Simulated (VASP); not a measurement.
HfB:

```
CELL_PARAMETERS angstrom
0.00000 2.31000 2.31000
2.31000 0.00000 2.31000
2.31000 2.31000 0.00000
ATOMIC_POSITIONS crystal
Hf 0.49304 0.44162 0.57680
B 0.00696 0.05838 0.92320
```

The cell isn't the ideal one: atom 2 moved 0.45 Å.

* Program: VASP 6.6.1
* Task: relaxation of cell and atoms
* Functional: PBE
* Potentials or basis: VASP PAW PBE potentials, release 64 (Hf_pv, B)
* Cutoff: 600 eV
* k mesh: 10 × 10 × 10
* Occupations: gaussian, width 0.05 eV
* Spin: no spin polarisation

At the start: pressure 45.0 GPa; volume 12.33 Å³/atom.

Question: Where does the relaxation end?

Answer: Over 16 steps the energy falls by 769.4 meV/atom and the volume is 14.14 Å³/atom (+14.7 %); space group Fm-3m (No. 225, to 0.05 Å).

The path:
```
step  energy change (eV)  largest force (eV/Å)  pressure (GPa)  volume (Å³)
   1              0.0000                5.6812           45.00        24.65
   2             -0.1658                0.1271          -27.53        38.94
   3             -1.3306                0.9801           -9.42        30.47
   4             -1.3415                1.1276           -7.21        30.02
   5             -1.3431                1.2411           -5.45        29.69
   6             -1.5025                0.6284            0.34        28.26
   7             -1.5189                0.3419            3.77        27.68
   8             -1.5329                0.1556           -1.77        28.57
   9             -1.5352                0.0780           -0.35        28.32
  10             -1.5378                0.0439            0.04        28.26
  11             -1.5382                0.0421            0.25        28.22
  12             -1.5388                0.0207           -0.17        28.30
  13             -1.5388                0.0190           -0.24        28.31
  14             -1.5389                0.0074            0.19        28.24
  15             -1.5389                0.0090            0.08        28.26
  16             -1.5389                0.0034            0.02        28.27
```

Final structure:
```
Hf B
1.0
    -0.00020    2.42930    2.42956
     2.42145    0.00842    2.42071
     2.41430    2.41490    0.01464
Hf B
1 1
Cartesian
  2.4179 2.4265 2.4323
  2.4142 2.4148 0.0148
```

Cost: the PBE cell relaxation behind this (2 atoms in its input) took 15 min (wall time) on one MPI rank of Intel Xeon Platinum 8488C (Sapphire Rapids). Launch command: `mpirun -np 1 vasp_std > vasp.out`. The host was shared with other jobs, which can slow a run.
